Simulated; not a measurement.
# Hf2CN (R-3m): reference runs, part 2 of 2

The steps go on from the part before.

**9. Single point, PBE, 12.45 Å³/atom (volume scaled by 1.04)**

The input, input.yaml:

```yaml
crystal:
  lattice:
    - [1.638965197, 0.9462569976, 5.3522079839]
    - [-1.638965197, 0.9462569976, 5.3522079839]
    - [0.0, -1.8925139953, 5.3522079839]
  atoms:
    - { symbol: Hf, position: [0.25135532, 0.25135532, 0.25135532] }
    - { symbol: Hf, position: [0.74864468, 0.74864468, 0.74864468] }
    - { symbol: "N", position: [0.5, 0.5, 0.5] }
    - { symbol: C, position: [0.0, 0.0, 0.0] }
hamiltonian:
  xc: pbe
  pseudopotentials: { kind: paw }
kpoints:
  mp_grid: { grid: [10, 10, 10] }
scf:
  occupations: { method: fermi_dirac, width: 0.05 }
output:
  forces: true
  stress: true
  eigenvalues: true
```

Potentials or basis: built-in PAW.

Launch:

```bash
$ dft run input.yaml --threads 2 --pin off --max-ram 5120MiB --backend cpu --events-out ev --progress --plain --runs-dir out
```

Standard output:

```text
Warning: RAYON_NUM_THREADS=2 ignored (pool sized by the plan → 2); use --threads N
basis.fft_grid_basis auto: the FFT boxes are laid along the combinations [[1, 0, -1], [0, 1, -1], [0, 0, 1]] of the cell's own vectors, 3.278, 3.278 and 5.677 Å long. The dense box has 24×24×40 points. Along the cell's own vectors, as sized, it would have 40×40×40, 2.78 times as many. Of the 12 symmetry operations that the crystal satisfies within crystal.symmetry.tolerance (time reversal apart; of a slab, those that keep its plane) the dense box along the cell's own vectors carries 12, and the one as laid loses 8 of those. basis.fft_grid_basis: typed keeps the cell's own vectors: state it where this run's energies or levels are differenced outside the engine with another run's, or held beside a run that keeps those vectors.
Engine: dft, aarch64-unknown-linux-gnu
Pseudopotentials: kind: paw
Pseudopotential: Hf, paw, valence charge 26, recommended cutoff 420 eV (normal), Hf.paw
Pseudopotential: N, paw, valence charge 5, recommended cutoff 420 eV (normal), N.paw
Pseudopotential: C, paw, valence charge 4, recommended cutoff 420 eV (normal), C.paw
Functional definition: PBE
  parameter kappa = 0.804
  parameter beta = 0.06672455060314922
  exchange = pbe_x(kappa = kappa, mu = beta*pi^2/3)
  correlation = pbe_c(beta = beta)
Crystal: 4 atoms, lattice volume = 49.804 Å³
Basis set: ecut = 420 eV, 1007 PW (Γ), FFT grids on a1−a3, a2−a3, a3, exchange–correlation on 48×48×80 points (8 copies of the dense FFT grid, shifted against one another)
Bands: 37, of which v1, the nominal top of the filled ones, is band 31 counted from 1 (30 counted from 0)
Symmetry: 12 space group operations
Space group: R-3m (ITA 166), of the structure as read, at distance tolerance 3.7e-5 Å
k-points: 116 of 1000
Non-local potential: Hf, projectors of the file, l = 0: 3, l = 1: 2, l = 2: 2, l = 3: 3
Non-local potential: N, projectors of the file, l = 0: 2, l = 1: 2, l = 2: 1
Non-local potential: C, projectors of the file, l = 0: 2, l = 1: 2, l = 2: 1
PAW form: soft (Blöchl's): semilocal exchange-correlation on the pseudo side does not see the compensation charge
PAW one-centre angular grid: Hf, 590 points (default); XC on 64 Gauss nodes
PAW one-centre angular grid: N, 110 points (default); XC on 64 Gauss nodes
PAW one-centre angular grid: C, 110 points (default); XC on 64 Gauss nodes
Initial density: superposition of atomic densities (neutral atoms: chi_scale 0, normalization atom), corrected by the library's trained network
Initial wavefunctions: pseudopotential atomic-orbital guess
Functional: x = pbe(κ = 0.804, μ = 0.2195149727645171), c = pbe(β = 0.06672455060314922)
SCF iter   1: F=—  HF=-32083.086361 eV  |F-HF|=—  |Δ(HF+E_count)|=         —  Δρ=4.45e-3  dr2=2.64e-2  ethr=1.77e-3  ⟨swp⟩=4.9  Hψ=13444  notcnv=0  defer=8
preconditioner: auto → Kerker (q_TF=auto, 2.822 Å⁻¹)  [metal: Δε(μ)=0.049 eV  Ē_g=17.782 eV  σ=0.050 eV  W_gap=0.23  n_scr=22 (ndim 8)  ℏωp=39.7 eV  f_vac=0.000  D(μ)=1.23/eV (n_scr^D=2)]
SCF iter   2: F=—  HF=-32083.082334 eV  |F-HF|=—  |Δ(HF+E_count)|=   4.03e-3  Δρ=1.85e-3  dr2=6.91e-3  ethr=4.32e-5  ⟨swp⟩=2.0  Hψ=6094  notcnv=0  defer=42
SCF iter   3: F=—  HF=-32083.081188 eV  |F-HF|=—  |Δ(HF+E_count)|=   1.15e-3  Δρ=9.59e-4  dr2=1.44e-3  ethr=1.13e-5  ⟨swp⟩=2.0  Hψ=5104  notcnv=0  defer=42
SCF iter   4: F=—  HF=-32083.081103 eV  |F-HF|=—  |Δ(HF+E_count)|=   8.54e-5  Δρ=5.82e-4  dr2=4.02e-4  ethr=2.36e-6  ⟨swp⟩=2.3  Hψ=7509  notcnv=0  defer=42
SCF iter   5: F=—  HF=-32083.080735 eV  |F-HF|=—  |Δ(HF+E_count)|=   3.68e-4  Δρ=2.33e-4  dr2=2.86e-5  ethr=6.58e-7  ⟨swp⟩=2.0  Hψ=7314  notcnv=0  defer=42
SCF iter   6: F=—  HF=-32083.080730 eV  |F-HF|=—  |Δ(HF+E_count)|=   5.37e-6  Δρ=1.25e-4  dr2=5.98e-6  ethr=4.69e-8  ⟨swp⟩=3.1  Hψ=8486  notcnv=0  defer=42
SCF iter   7: F=—  HF=-32083.080725 eV  |F-HF|=—  |Δ(HF+E_count)|=   4.76e-6  Δρ=5.28e-5  dr2=9.90e-7  ethr=9.80e-9  ⟨swp⟩=2.1  Hψ=6952  notcnv=0  defer=42
SCF iter   8: F=-32083.080722 eV  HF=-32083.080722 eV  |F-HF|=3.85e-8  |Δ(HF+E_count)|=   3.28e-6  Δρ=8.01e-6  dr2=3.54e-8  ethr=1.64e-10  ⟨swp⟩=8.9  Hψ=26782  notcnv=0
SCF 1 converged in 8 iterations: F = -32083.080722 eV  dr2 = 3.54e-8
SCF converged after 8 iterations
Free energy (F): -32083.080722 eV
Harris-Foulkes:  -32083.080722 eV  (|F-HF|=3.85e-8)
Internal energy: -32083.071224 eV  (E = F + TS)
E sigma→0 (E₀):  -32083.075973 eV
Entropy (-TS):   -0.009497 eV (-2.374 meV/atom)
Fermi energy:    21.409201 eV
--- Per-component energies (eV) ---
  E_band       = 239.281617
  E_kinetic    = 1063.619064
  E_local      = -9897.892024  (includes V_loc(G=0)·N_el)
  E_nonlocal   = -2415.999505
  E_hartree    = 4668.538162
  E_xc         = -709.390879
  E_vxc        = -670.191101  (∫ρ·V_xc dr)
  E_paw        = -14080.440915  (= ΣΔE_a)
  E_vpaw       = 2822.663317  (= ΣTr[D̂ρ^β])
  E_aug_tail   = 0.000098  (compensation charges beyond the density's cutoff)
  E_ewald      = -10711.505226
  E_smearing   = -0.009497  (= −TS)
  E_closure    = -0.000000  (closes the sum)
  Σ components = -32083.080722   (vs F -32083.080722, Δ=0.00e0)
--- Forces (eV/Å), atoms counted from 1 ---
  atom   1  Hf     0.00000000    -0.00000000     0.05438005
  atom   2  Hf    -0.00000000     0.00000000    -0.05438005
  atom   3  N      0.00000000    -0.00000000     0.00000000
  atom   4  C      0.00000000    -0.00000000     0.00000000
  max |Σ_I F_I| component: 6.94e-18 eV/Å
--- Stress (GPa, compression-positive) ---
       -4.917065       0.000000      -0.000000
        0.000000      -4.917065       0.000000
       -0.000000       0.000000      -5.028587
  P = ⅓ Tr σ = -4.9542 GPa (-49.542 kbar)
--- Band table (eV; the first three rows and the last of 116) ---
  k-point 0: bands = ["-40.8806", "-40.8383", "-10.0292", "-9.3860", "-9.3860", "-9.3216", "-9.3161", "-9.3161", "5.5654", "9.0268", "9.1720", "9.1724", "9.1724", "9.1763", "9.2031", "9.2031", "9.2197", "9.2474", "9.2474", "9.2605", "9.2605", "9.2630", "9.2655", "10.6567", "13.8579", "16.6249", "16.6249", "20.1814", "20.4097", "20.4097", "21.7056", "21.7056", "21.7132", "23.7722", "23.7722", "24.6030", "25.5629"]
  k-point 1: bands = ["-40.8769", "-40.8366", "-10.0024", "-9.4349", "-9.3960", "-9.3734", "-9.3297", "-9.3291", "5.6841", "9.0430", "9.1752", "9.1766", "9.1788", "9.1811", "9.2009", "9.2046", "9.2215", "9.2443", "9.2472", "9.2569", "9.2574", "9.2596", "9.2599", "10.5835", "14.1251", "16.7042", "16.7081", "19.2455", "19.7151", "19.9428", "21.5887", "22.3056", "22.3111", "24.0757", "24.3083", "24.6447", "25.4551"]
  k-point 2: bands = ["-40.8670", "-40.8327", "-9.9274", "-9.5607", "-9.5193", "-9.4216", "-9.3635", "-9.3561", "5.9631", "9.0837", "9.1844", "9.1879", "9.1935", "9.1967", "9.2055", "9.2085", "9.2249", "9.2379", "9.2438", "9.2447", "9.2475", "9.2476", "9.2566", "10.5086", "14.7604", "16.6562", "16.8974", "17.8235", "18.8585", "19.3215", "21.3581", "23.3181", "23.3783", "23.8580", "24.8461", "25.0134", "25.3593"]
  k-point 115: bands = ["-40.8622", "-40.8568", "-9.7036", "-9.6728", "-9.3562", "-9.3562", "-9.3463", "-9.3463", "5.8891", "9.0509", "9.1923", "9.1982", "9.2041", "9.2041", "9.2048", "9.2048", "9.2135", "9.2325", "9.2325", "9.2358", "9.2358", "9.2640", "9.2645", "9.7028", "16.5520", "16.6914", "17.2851", "17.2851", "18.6591", "18.6591", "22.7383", "22.7598", "23.1449", "23.1449", "23.4972", "23.4972", "26.6829"]
```

Wall time 5.9 s (2 threads of Arm Neoverse V1, shared host); peak memory 0.44 GiB.

What came out:

- Free energy: -32083.0807 eV
- Pressure: -5.0 GPa
- Largest force: 0.054 eV/Å
- Band gap on the k mesh: none (metal or under the smearing width)

Caveat: the pressure holds a Pulay correction of +0.3 GPa for the finite cutoff.

**10. Single point, PBE, 12.69 Å³/atom (volume scaled by 1.06)**

input.yaml: that of step 9 with these lines changed.

```diff
@@ -2,5 +2,5 @@
   lattice:
-    - [1.638965197, 0.9462569976, 5.3522079839]
-    - [-1.638965197, 0.9462569976, 5.3522079839]
-    - [0.0, -1.8925139953, 5.3522079839]
+    - [1.6494047472, 0.9522842748, 5.3862993997]
+    - [-1.6494047472, 0.9522842748, 5.3862993997]
+    - [0.0, -1.9045685496, 5.3862993997]
   atoms:
```

Launch:

```bash
$ dft run input.yaml --threads 2 --pin off --max-ram 5120MiB --backend cpu --events-out ev --progress --plain --runs-dir out
```

Wall time 5.7 s (2 threads of Arm Neoverse V1, shared host); peak memory 0.45 GiB.

The run converged. Its results:

- Free energy: -32083.0384 eV
- Pressure: -9.1 GPa
- Largest force: 0.111 eV/Å
- Band gap on the k mesh: none (metal or under the smearing width)

Caveat: the pressure holds a Pulay correction of +0.3 GPa for the finite cutoff.

**11. Equation of state, PBE**

Potentials or basis: built-in PAW.

This step only gathers the single runs of the series.

What came out:

```
Equilibrium volume                        : 12.20 Å³/atom
Bulk modulus at fixed shape and positions : 250 GPa
Pressure derivative of the bulk modulus   : 4.1
```

Energy against volume, from the lowest point:
```tsv
volume (Å³/atom)	energy (meV/atom)
11.254	65.02
11.493	34.88
11.733	14.64
11.972	3.27
12.212	0.00
12.451	3.99
12.690	14.56
```

Caveat: the cell was scaled at fixed shape and fractional positions, which overstates the stiffness of a crystal with free parameters, most of all of layers and chains. Spin-orbit coupling is left out, which matters for the levels of Hf.

**12. The runs side by side**

| task | cell | gap on the mesh (eV) | pressure (GPa) | largest force (eV/Å) |
| --- | --- | --- | --- | --- |
| single point | as given | none | 4.8 | 0.07 |
| single point | atoms moved at random, drawn with an rms of 0.05 Å | none | 4.9 | 0.87 |
| equation of state | as given | - | - | - |

Alike in all rows: level PBE; potentials or basis built-in PAW; no spin polarisation; k mesh 10 × 10 × 10; cutoff (eV) 420; smearing fermi-dirac 0.05 eV.

Caveats: the cell was scaled at fixed shape and fractional positions, which overstates the stiffness of a crystal with free parameters, most of all of layers and chains (some runs).

Total energies depend on the potentials used, so only differences within one code and one set of settings carry meaning.
